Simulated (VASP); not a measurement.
# LiPd (P-6m2) in VASP: equation of state, part 2 of 2

VASP 6.6.1. Earlier steps stand in the parts before.

**4. Equation of state, PBE, 13.42 Å³/atom (volume scaled by 0.98)**

Input file INCAR:

```
ALGO     = Normal         # electronic algorithm
EDIFF    = 1E-7           # SCF threshold, eV
ENCUT    = 520            # plane-wave cutoff, eV
GGA      = PE             # functional
ISIF     = 2              # what is computed and relaxed
ISMEAR   = -1             # smearing method
LASPH    = True           # aspherical terms in the spheres
LCHARG   = False          # write CHGCAR
LREAL    = False          # projectors in reciprocal space
LWAVE    = False          # write WAVECAR
NBANDS   = 14             # bands
NELM     = 100            # most SCF steps
PREC     = Accurate       # precision mode
SIGMA    = 0.05           # smearing width, eV
```

Input file KPOINTS:

```
k-points
0
Gamma
  11 11 7
```

Input file POSCAR:

```
LiPd
1.0
    2.7487269572      0.0000000000      0.0000000000
   -1.3743634786      2.3804673730      0.0000000000
    0.0000000000      0.0000000000      4.1028770170
Pd Li
1 1
Direct
    0.3333333333      0.6666666667      0.5000000000
    0.0000000000      0.0000000000      0.0000000000
```

Potentials or basis: VASP PAW PBE potentials, release 64 (Pd, Li_sv).

Run with:

```bash
cat potpaw_PBE.64/Pd/POTCAR potpaw_PBE.64/Li_sv/POTCAR > POTCAR
mpirun -np 1 vasp_std > vasp.out
```

OUTCAR:

```text
EDIFF = 1E-7
   ENCUT = 520
   GGA = PE
   ISIF = 2
   ISMEAR = -1
   LASPH = True
   LREAL = False
   NELM = 100
   PREC = Accurate

 ion  position               nearest neighbor table
   1  0.333  0.667  0.500-   2 2.59   2 2.59   2 2.59   2 2.59   2 2.59   2 2.59
   2  0.000  0.000  0.000-   1 2.59   1 2.59   1 2.59   1 2.59   1 2.59   1 2.59

  LATTYP: Found a hexagonal cell.
 ALAT       =     2.7487269572
 C/A-ratio  =     1.4926462617

  Lattice vectors:

 A1 = (   2.7487269572,   0.0000000000,   0.0000000000)
 A2 = (  -1.3743634786,   2.3804673730,   0.0000000000)
 A3 = (   0.0000000000,   0.0000000000,   4.1028770170)

Analysis of symmetry for initial positions (statically):
=====================================================================
 Subroutine PRICEL returns:
 Original cell was already a primitive cell.

 Routine SETGRP: Setting up the symmetry group for a
 hexagonal supercell.

 Subroutine GETGRP returns: Found 12 space group operations
 (whereof 12 operations were pure point group operations)
 out of a pool of 24 trial point group operations.

The static configuration has the point symmetry D_3h.

Analysis of symmetry for dynamics (positions and initial velocities):
=====================================================================
 Subroutine PRICEL returns:
 Original cell was already a primitive cell.

 Routine SETGRP: Setting up the symmetry group for a
 hexagonal supercell.

 Subroutine GETGRP returns: Found 12 space group operations
 (whereof 12 operations were pure point group operations)
 out of a pool of 24 trial point group operations.

The dynamic configuration has the point symmetry D_3h.

 Subroutine INISYM returns: Found 12 space group operations
 (whereof 12 operations are pure point group operations),
 and found     1 'primitive' translations

[... 148 lines left out ...]
   IVDW    =     0    specifies the selected vdW correction
   LEPSILON=     F    determine dielectric tensor
   LRPA    =     F    only Hartree local field effects (RPA)
 non-spin polarized calculation
  energy-cutoff  :      520.00
  volume of cell :       26.85
 maximum number of plane-waves:       737
   NGX = 11   NGY = 11   NGZ = 15

 number of electron      13.0000003 magnetization

 Free energy of the ion-electron system (eV)
  ---------------------------------------------------
  ext. energy  EPLUGINS =         0.00000000
  ---------------------------------------------------
  free energy    TOTEN  =        -7.99105359 eV

  energy without entropy =       -7.98429993  energy(sigma->0) =       -7.98767676

 E-fermi :   6.3604     XC(G=0): -10.9876

 val. band max:        6.3426958271   @ k =   0.1818   0.1818   0.4286
 cond. band min:       6.3891567343   @ k =   0.1818   0.0000   0.4286
 fundamental gap:      0.0464609072
 Fermi energy:         6.3603846768

 k-point     1 :       0.0000    0.0000    0.0000
  band No.  band energies     occupation
      1     -39.1776      2.00000
      2       0.4441      2.00000
      3       2.4613      2.00000
      4       3.8227      2.00000
      5       3.8227      2.00000
      6       5.3572      2.00000
      7       5.3572      2.00000
      8       7.6975      0.00000
      9      14.3195      0.00000
     10      23.0850      0.00000
     11      23.0850      0.00000
     12      23.9796      0.00000
     13      26.7821      0.00000
     14      26.7821      0.00000
[... 649 lines left out ...]
      1     -39.1573      2.00000
      2       2.1926      2.00000
      3       3.0477      2.00000
      4       3.4059      2.00000
      5       3.8316      2.00000
      6       4.9990      2.00000
      7       5.1089      2.00000
      8       8.0929      0.00000
      9      17.0213      0.00000
     10      18.3547      0.00000
     11      20.1497      0.00000
     12      22.4444      0.00000
     13      24.7114      0.00000
     14      25.2487      0.00000

 [... further k-points ...]

------------------------ aborting loop because EDIFF is reached ----------------------------------------

  FORCE on cell =-STRESS in cart. coord.  units (eV):
  Direction    XX          YY          ZZ          XY          YZ          ZX
  --------------------------------------------------------------------------------------
  -------------------------------------------------------------------------------------
  Total        0.8517036      0.8517036      0.5348649      0.0000000     -0.0000000      0.0000000
  in kB       50.8296040     50.8296040     31.9206932      0.0000000     -0.0000000      0.0000000
  external PRESSURE =      44.5266338 kB  Pullay stress =       0.0000000 kB

 VOLUME and BASIS-vectors are now :
 -----------------------------------------------------------------------------
  energy-cutoff  :      520.00
  volume of cell :       26.85
      direct lattice vectors                 reciprocal lattice vectors
     2.748726957  0.000000000  0.000000000     0.363804778  0.210042786  0.000000000
    -1.374363479  2.380467373  0.000000000     0.000000000  0.420085573  0.000000000
     0.000000000  0.000000000  4.102877017     0.000000000  0.000000000  0.243731410

 POSITION                                       TOTAL-FORCE (eV/Angst)
 -----------------------------------------------------------------------------------
     -0.00000      1.58698      2.05144        -0.000000      0.000000      0.000000
      0.00000      0.00000      0.00000         0.000000      0.000000      0.000000
 -----------------------------------------------------------------------------------
    total drift:                               -0.000000      0.000000     -0.000000

  FREE ENERGIE OF THE ION-ELECTRON SYSTEM (eV)
  ---------------------------------------------------
  free  energy   TOTEN  =        -7.9910535916 eV

  energy  without entropy=       -7.9842999334  energy(sigma->0) =       -7.98767676
```

Run time: 11 s. Hardware: 1 thread of AMD EPYC 9R45 (Zen 5), shared host; peak memory 0.11 GiB.

What came out:

| Property | Result |
| --- | --- |
| Free energy | -7.9911 eV |
| Band gap on the k mesh | none (metal or under the smearing width) |

Caveat: the cutoff is under 1.25 times the usual one of these potentials, so pressure, stress and relaxed cells hold a basis-set (Pulay) error.

**5. Equation of state, PBE, 13.97 Å³/atom (volume scaled by 1.02)**

Input file INCAR:

```
PREC     = Accurate       # precision mode
ENCUT    = 520            # plane-wave cutoff, eV
EDIFF    = 1E-7           # SCF threshold, eV
ISMEAR   = -1             # smearing method
SIGMA    = 0.05           # smearing width, eV
LREAL    = F              # projectors in reciprocal space
LASPH    = T              # aspherical terms in the spheres
NELM     = 100            # most SCF steps
ALGO     = Normal         # electronic algorithm
ISIF     = 2              # what is computed and relaxed
LWAVE    = F              # write WAVECAR
LCHARG   = F              # write CHGCAR
GGA      = PE             # functional
NBANDS   = 14             # bands
```

Input file KPOINTS:

```
Automatic mesh
0
Gamma
  11 11 7
```

Input file POSCAR:

```
LiPd
1.0
    2.7856270242      0.0000000000      0.0000000000
   -1.3928135121      2.4124237684      0.0000000000
    0.0000000000      0.0000000000      4.1579557641
Pd Li
1 1
Direct
    0.3333333333      0.6666666667      0.5000000000
    0.0000000000      0.0000000000      0.0000000000
```

Run with:

```bash
cat potpaw_PBE.64/Pd/POTCAR potpaw_PBE.64/Li_sv/POTCAR > POTCAR
mpirun -np 1 vasp_std > vasp.out
```

It took 17 s on 1 thread of AMD EPYC 9R45 (Zen 5), shared host; peak memory 0.13 GiB.

The run converged. Its results:

```
Free energy            : -8.0091 eV
Band gap on the k mesh : none (metal or under the smearing width)
```

Caveat: the cutoff is under 1.25 times the usual one of these potentials, so pressure, stress and relaxed cells hold a basis-set (Pulay) error.

**6. Equation of state, PBE, 14.24 Å³/atom (volume scaled by 1.04)**

Input file INCAR:

```
PREC = Accurate
ENCUT = 520
EDIFF = 1E-7
ISMEAR = -1
SIGMA = 0.05
LREAL = False
LASPH = True
NELM = 80
ALGO = Normal
ISIF = 2
LWAVE = False
LCHARG = False
GGA = PE
NBANDS = 14
```

Input file KPOINTS:

```
regular mesh
0
Gamma
  11 11 7
```

Input file POSCAR:

```
LiPd
1.0
    2.8037160182      0.0000000000      0.0000000000
   -1.4018580091      2.4280892968      0.0000000000
    0.0000000000      0.0000000000      4.1849562334
Pd Li
1 1
Direct
    0.3333333333      0.6666666667      0.5000000000
    0.0000000000      0.0000000000      0.0000000000
```

Potentials or basis: VASP PAW PBE potentials, release 64 (Pd, Li_sv).

Run with:

```bash
cat potpaw_PBE.64/Pd/POTCAR potpaw_PBE.64/Li_sv/POTCAR > POTCAR
mpirun -np 1 vasp_std > vasp.out
```

It took 12 s on 1 thread of AMD EPYC 9R45 (Zen 5), shared host; peak memory 0.13 GiB.

The run converged. Its results:

- Free energy: -8.0091 eV
- Band gap on the k mesh: none (metal or under the smearing width)

Caveat: the cutoff is under 1.25 times the usual one of these potentials, so pressure, stress and relaxed cells hold a basis-set (Pulay) error.

**7. Equation of state, PBE, 14.52 Å³/atom (volume scaled by 1.06)**

Input file INCAR:

```
PREC = Accurate
ENCUT = 520
EDIFF = 1E-7
ISMEAR = -1
SIGMA = 0.05
LREAL = F
LASPH = T
NELM = 80
ALGO = Normal
ISIF = 2
LWAVE = F
LCHARG = F
GGA = PE
NBANDS = 14
```

KPOINTS is that of step 6.

Input file POSCAR:

```
LiPd
1.0
    2.8215745635      0.0000000000      0.0000000000
   -1.4107872817      2.4435552507      0.0000000000
    0.0000000000      0.0000000000      4.2116127243
Pd Li
1 1
Direct
    0.3333333333      0.6666666667      0.5000000000
    0.0000000000      0.0000000000      0.0000000000
```

Run with:

```bash
cat potpaw_PBE.64/Pd/POTCAR potpaw_PBE.64/Li_sv/POTCAR > POTCAR
mpirun -np 1 vasp_std > vasp.out
```

Wall time 17 s (1 thread of AMD EPYC 9R45 (Zen 5), shared host); peak memory 0.13 GiB.

Results (log left out):

| Item | Value |
| --- | --- |
| Free energy | -8.0041 eV |
| Band gap on the k mesh | none (metal or under the smearing width) |

Caveat: the cutoff is under 1.25 times the usual one of these potentials, so pressure, stress and relaxed cells hold a basis-set (Pulay) error.

**8. Equation of state, PBE**

Potentials or basis: VASP PAW PBE potentials, release 64 (Pd, Li_sv).

This step only gathers the single runs of the series.

What came out:

```yaml
Equilibrium_volume: 14.11 Å³/atom
Bulk_modulus_at_fixed_shape_and_positions: 82 GPa
Pressure_derivative_of_the_bulk_modulus: 4.9
```

Energy against volume, from the lowest point:
```tsv
volume (Å³/atom)	energy (meV/atom)
12.875	32.64
13.149	18.81
13.423	9.05
13.697	2.92
13.971	0.02
14.245	0.00
14.519	2.54
```

Caveat: the cutoff is under 1.25 times the usual one of these potentials, so pressure, stress and relaxed cells hold a basis-set (Pulay) error; the cell was scaled at fixed shape and fractional positions, which overstates the stiffness of a crystal with free parameters, most of all of layers and chains.
